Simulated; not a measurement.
Cost of a DFT run on FeBO3

```yaml
crystal:
  lattice:
    - [2.3129992384, 1.3354107329, 4.831]
    - [-2.3129992384, 1.3354107329, 4.831]
    - [0.0, -2.6708214658, 4.831]
  atoms:
    - { symbol: Fe, position: [0.0, 0.0, 0.0], spin: 5.0 }
    - { symbol: Fe, position: [0.5, 0.5, 0.5], spin: 5.0 }
    - { symbol: B, position: [0.25, 0.25, 0.25] }
    - { symbol: B, position: [0.75, 0.75, 0.75] }
    - { symbol: O, position: [0.5481, 0.9519, 0.25] }
    - { symbol: O, position: [0.25, 0.5481, 0.9519] }
    - { symbol: O, position: [0.9519, 0.25, 0.5481] }
    - { symbol: O, position: [0.4519, 0.0481, 0.75] }
    - { symbol: O, position: [0.75, 0.4519, 0.0481] }
    - { symbol: O, position: [0.0481, 0.75, 0.4519] }
magnetization:
  spin_polarized: true
kpoints:
  mp_grid: { grid: [12, 12, 12] }
scf:
  occupations: { method: fermi_dirac, width: 0.05 }
hamiltonian:
  xc: pbe
  pseudopotentials: { kind: paw }
output:
  forces: true
  stress: true
  populations: true
  efg:
    quadrupole_moments_barn: { Fe: 0.16, B: 0.04059, O: -0.02558 }
    contact_densities: true
```

The quadrupole moment typed for Fe is that of the 14.4 keV Mössbauer state of ⁵⁷Fe; the ground state has I = 1/2 and no quadrupole moment.

```sh
dft run input.yaml --threads 4 --pin off --max-ram 10240MiB --backend cpu --events-out ev --progress --plain --runs-dir out
```

It runs on 4 threads of Intel Xeon Platinum 8259CL CPU @ 2.50GHz (Skylake/Cascade Lake) (x86_64; 48 cores open to the job, memory cap 10.0 GiB, no GPU), a shared host with a load of 0.5 a core.

Question: How much time and memory should be set aside?

Answer: About 54 s of wall time (3.3 min of CPU time) and 1.5 GiB. The run holds 74 valence electrons in 52 bands, about 1751 plane waves a k-point and 189 irreducible k-points, and took 14 SCF iterations. Times on a shared host vary by tens of per cent.
